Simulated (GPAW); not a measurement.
Mo2C: changing the Hubbard U on Mo d

It takes space group P-3m1 (No. 164, trigonal). The conventional cell has a = 3.056 Å, b = 3.056 Å, c = 4.639 Å, α = 90.00°, β = 90.00°, γ = 120.00°. Around Mo (site symmetry 3m) lie 3 C at 2.11 Å. Around C (site symmetry -3m) lie 6 Mo at 2.11 Å.

The cell comes from a database or a generator and needn't be the stable form of this composition.

Kept alike: task band structure; functional PBEsol; k mesh 7 × 7 × 4; occupations fermi-dirac, width 0.05 eV; no spin polarisation. Program: GPAW, PAW data sets generated for this functional, cutoff 800 eV. The mesh is that of the run's cell of 3 atoms. No spin-orbit coupling.

| Hubbard U on Mo d, U (eV) | pressure (GPa) |
| --- | --- |
| 0 | -6.14 |
| 1 | -5.99 |
| 2 | -5.82 |
| 3 | -5.58 |
| 4 | -4.96 |
| 6 | -0.09 |
| 8 | 24.11 |

Pressure is positive in compression; the values hold the error of the finite cutoff, so their zero can differ a little from the energy's minimum. U acts here on a shell without spin polarisation. For a metal such a mesh leaves the last digits unconverged. How U acts hangs on the program's projectors.

The pressure rises from -6.14 to 24.11 GPa between 0 and 8 eV. Its step between 6 and 8 is the steepest for its width, which can mark a change of electronic state.

Wall time of the runs with 3 atoms in the input: PBEsol band structure, 64 s; PBEsol+U band structure (6 runs), 62 s to 1.8 min each. They ran on one thread of Arm Neoverse V1. The times give a sense of scale, and aren't a controlled comparison. The hosts were shared with other jobs.
